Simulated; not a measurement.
## Li2HfN2: energy above lowest point and pressure against volume scale

All results are calculated. Free energy against uniform scaling of the volume at fixed shape and fractions; periodic cell, basis, potentials, k mesh and filling as listed.

The cell before it is scaled or strained (space group P-3m1, No. 164):
```
Li2HfN2
1.0
      3.2371     0.0000     0.0000
     -1.6186     2.8034     0.0000
      0.0000     0.0000     5.4236
Li Hf N
2 1 2
Direct
  0.66667 0.33333 0.38279
  0.33333 0.66667 0.61721
  0.00000 0.00000 0.00000
  0.66667 0.33333 0.77938
  0.33333 0.66667 0.22062
```

Settings of every row: functional PBE; dispersion none; potentials PAW; wave cutoff 470 eV; density cutoff 1880 eV; k mesh 6x6x3; k shift 0x0x0; occupations fixed; smearing width 0 eV; spin none; SCF threshold exponent -8.

Limits: stress loosely converged; no spin-orbit coupling, which can matter with elements this heavy; the cell comes from a prototype or a list of computed structures and needn't be the stable phase.

```
row  volume scale  V (Å³/atom)  energy above lowest point (meV/atom)  pressure (GPa)
  1          0.88        8.662                                 131.4           34.39
  2          0.92        9.056                                  62.4           22.14
  3          0.96         9.45                                  20.7           12.15
  4             1        9.844                                     ?               ?
  5          1.04       10.237                                     0           -2.72
  6          1.08       10.631                                  13.7           -8.21
  7          1.12       11.025                                  39.5           -12.7
```

Question: what energy above lowest point and pressure should row 4 give?

Worked fit of energy above lowest point. Take u = (V_r/V)^(2/3) − 1 with V_r = 9.8435 Å³ an atom, which is twice the finite (Eulerian) strain; such expansions in the strain, on which the Birch-Murnaghan equation of state is built, carry the rest volume and the bulk modulus. The shown rows have u = 0.08898, 0.05716, 0.02757, -0.02579, -0.05001, -0.07278. Least squares give energy above lowest point = 1.29 + 365.2 × u + 12277 × u² + 595 × u³ meV/atom; a parabola predicts inner rows, each left out in turn, worse (root mean square 0.11 against 0.053 meV/atom). All shown rows lie on it to the printed digit. Its lowest point lies at u = -0.0149, or V = 10.07 Å³ an atom, and the curvature there gives the bulk modulus at fixed shape and fractions, B = (4/9)(1 + u)² E″(u)/V = 168 GPa. Letting shape and atoms relax would as a rule lower it, by much in layered, chain or molecular crystals. The withheld row has u = -3e-05, so the fit gives 1.29 + 365.2 × (-3e-05) + 12277 × (-3e-05)² + 595 × (-3e-05)³ = 1.3 meV/atom.

The calculation gave 1.3 meV/atom. The fit meets it to the printed digit.

Worked fit of pressure. Take u = (V_r/V)^(2/3) − 1 with V_r = 9.8435 Å³ an atom, which is twice the finite (Eulerian) strain; such expansions in the strain, on which the Birch-Murnaghan equation of state is built, carry the rest volume and the bulk modulus. The shown rows have u = 0.08898, 0.05716, 0.02757, -0.02579, -0.05001, -0.07278. Least squares give pressure = 3.975 + 277.05 × u + 689.7 × u² + 429 × u³ GPa; a parabola predicts inner rows, each left out in turn, worse (root mean square 0.077 against 0.0064 GPa). All shown rows lie on it to the printed digit. The pressure vanishes at u = -0.0149, or V = 10.07 Å³ an atom, and there the bulk modulus at fixed shape and fractions is B = −V dP/dV = (2/3)(1 + u) dP/du = 169 GPa. Letting shape and atoms relax would as a rule lower it, by much in layered, chain or molecular crystals. The withheld row has u = -3e-05, so the fit gives 3.975 + 277.05 × (-3e-05) + 689.7 × (-3e-05)² + 429 × (-3e-05)³ = 3.97 GPa.

The calculation gave 3.97 GPa. The fit meets it to the printed digit.

Time and hardware: 7 timed runs behind this (inputs of 5 atoms) needed 0.78 to 1.1 s of wall time each (median 0.92 s), on one thread (processor not recorded). The program was a development build.
